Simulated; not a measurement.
LuAg2 under changes of volume

One of the cells (19.972 Å³/atom); the others are scaled copies at fixed shape and fractional positions:

```
Lu Ag
1.0
    -1.81893    1.81893    4.52747
     1.81893   -1.81893    4.52747
     1.81893    1.81893   -4.52747
Lu Ag
1 2
Direct
  0.00000 0.00000 0.00000
  0.33161 0.33161 0.00000
  0.66839 0.66839 0.00000
```

The cell comes from a database or a generator and needn't be the stable form of this composition.

- Program: an electronic-structure code
- Functional: PBE
- Potentials or basis: built-in PAW
- Cutoff: 420 eV (not typed: the program's choice for these potentials)
- k mesh: 10 × 10 × 10
- Occupations: fermi-dirac, width 0.05 eV
- Spin: no spin polarisation

```tsv
volume (Å³/atom)	energy over the lowest point (meV/atom)	pressure (GPa)	largest force (eV/Å)
18.774	55.58	10.1	0.069
19.173	33.58	7.6	0.056
19.573	?	?	?
19.972	7.09	3.2	0.031
20.372	1.39	1.4	0.019
20.771	0.00	-0.3	0.008
21.171	2.47	-1.7	0.003
```

Q: What does the run at 19.573 Å³/atom give?

A: Energy over the lowest point 17.63 meV/atom; pressure 5.3 GPa; largest force 0.043 eV/Å.

Worked out: A Birch-Murnaghan fit of order 3 (a polynomial in V^(-2/3)) to the other rows has its minimum at 20.71 Å³/atom with B0 = V·E''(V) = 81 GPa and B' = 4.9 at fixed shape and positions, which overstates the stiffness. It gives 17.61 meV/atom at 19.573 Å³/atom, against the run's 17.63, and -dE/dV = 5.3 GPa, against 5.3.

Energies are extrapolated to zero smearing.

Run times: 7 timed runs behind this (PBE single point; inputs of 3 atoms) took 6.4 to 12 s of wall time each (median 7.5 s), on 2 threads of Arm Neoverse V1. Launch command: `dft run input.yaml --threads 2 --pin off --max-ram 5120MiB --backend cpu --events-out ev --progress --plain --runs-dir out`. The hosts were shared with other jobs. The program was a development build.
